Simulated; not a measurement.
# YRh: a hydrostatic pressure series

The task here is to estimate one member of a computed series from the others.

Method: DFT PBEsol, scalar-relativistic, plane waves, PAW.

1 further run of the same task is left out (set aside as unsound or not needed).

## The starting structure

It takes space group Pm-3m (No. 221, cubic). The conventional cell has a = 3.383 Å, b = 3.383 Å, c = 3.383 Å, α = 90.00°, β = 90.00°, γ = 90.00°. Around Y (site symmetry m-3m) lie 8 Rh at 2.93 Å. Rh (site symmetry m-3m) has 8 Y at 2.93 Å in its first shell of neighbours.

Coordinates:

```cif
data_structure
_symmetry_space_group_name_H-M 'P 1'
_symmetry_Int_Tables_number 1
_cell_length_a 3.3834
_cell_length_b 3.3834
_cell_length_c 3.3834
_cell_angle_alpha 90.000
_cell_angle_beta 90.000
_cell_angle_gamma 90.000
_cell_volume 38.73
loop_
_atom_site_label
_atom_site_type_symbol
_atom_site_fract_x
_atom_site_fract_y
_atom_site_fract_z
_atom_site_occupancy
Y1 Y 0.50000 0.50000 0.50000 1
Rh1 Rh 0.00000 0.00000 0.00000 1
```

This cell was relaxed beforehand with the same method: volume 19.37 Å³/atom, gap on the mesh none (metal).

The first run:

input.yaml

```yaml
crystal:
  lattice:
    - [3.3945478721, 0.0, 0.0]
    - [0.0, 3.3945478721, 0.0]
    - [0.0, 0.0, 3.3945478721]
  atoms:
    - { symbol: "Y", position: [0.5, 0.5, 0.5] }
    - { symbol: Rh, position: [0.0, 0.0, 0.0] }
basis:
  ecutwfc: 420
kpoints:
  mp_grid: { grid: [12, 12, 12] }
hamiltonian:
  xc: pbesol
scf:
  occupations: { method: gaussian, width: 0.1 }
output:
  forces: true
  stress: true
  eigenvalues: true
relax:
  adjacent_minimum: "off"
  f_tol: 0.008
  max_steps: 50
  cell: { stress_tol: 0.08, p_target: -1.0 }
```

On the command line:

```
$ dft run input.yaml --threads 1 --pin off --max-ram 2560MiB --backend cpu --events-out ev --progress --plain --runs-dir out
```

Steps of the session up to this table: -1 GPa; Relaxing at 1 GPa; Relaxing at 4 GPa; Relaxing at 12 GPa; 25 GPa; Relaxing at 50 GPa; 90 GPa.

One of the session's tables, all rows but one given; the rest of the session is left out.

Lengths are those of the vectors of the cell that was run:

| P (GPa) | V (Å³/atom) | a (Å) | b (Å) | c (Å) | ΔH (eV/atom) |
| --- | --- | --- | --- | --- | --- |
| -1 | 19.53 | 3.393 | 3.393 | 3.393 | -0.121 |
| 0 | 19.37 | 3.383 | 3.383 | 3.383 | 0.000 |
| 1 | 19.21 | 3.374 | 3.374 | 3.374 | 0.120 |
| 4 | 18.77 | 3.348 | 3.348 | 3.348 | 0.476 |
| 12 | 17.83 | 3.292 | 3.292 | 3.292 | 1.389 |
| 25 | ? | ? | ? | ? | ? |
| 50 | 15.14 | 3.117 | 3.117 | 3.117 | 5.258 |
| 90 | 13.59 | 3.007 | 3.007 | 3.007 | 8.830 |

Q: Estimate the row for P (GPa) = 25 from the others.

Worked estimate for «V (Å³/atom)». A straight line through the neighbours (12, 17.83) and (50, 15.14) gives 17.83 + (15.14 − 17.83) × (25 − 12) / (50 − 12) = 16.91; a parabola fitted to 4 rows on both sides gives 16.81.

As computed: V (Å³/atom): 16.67; a (Å): 3.219; b (Å): 3.219; c (Å): 3.219; ΔH (eV/atom): 2.784. In «V (Å³/atom)» the line misses by +0.24 and the parabola by +0.14.

ΔH is E + PV over the energy at zero pressure; a, b and c are the vectors of the computed cell. 

Run times: 7 of the runs behind this (inputs of 2 atoms) took 7.5 to 22 s of wall time each (median 16 s), on one thread of Arm Neoverse V1. The hosts were shared with other jobs. The program was a development build.
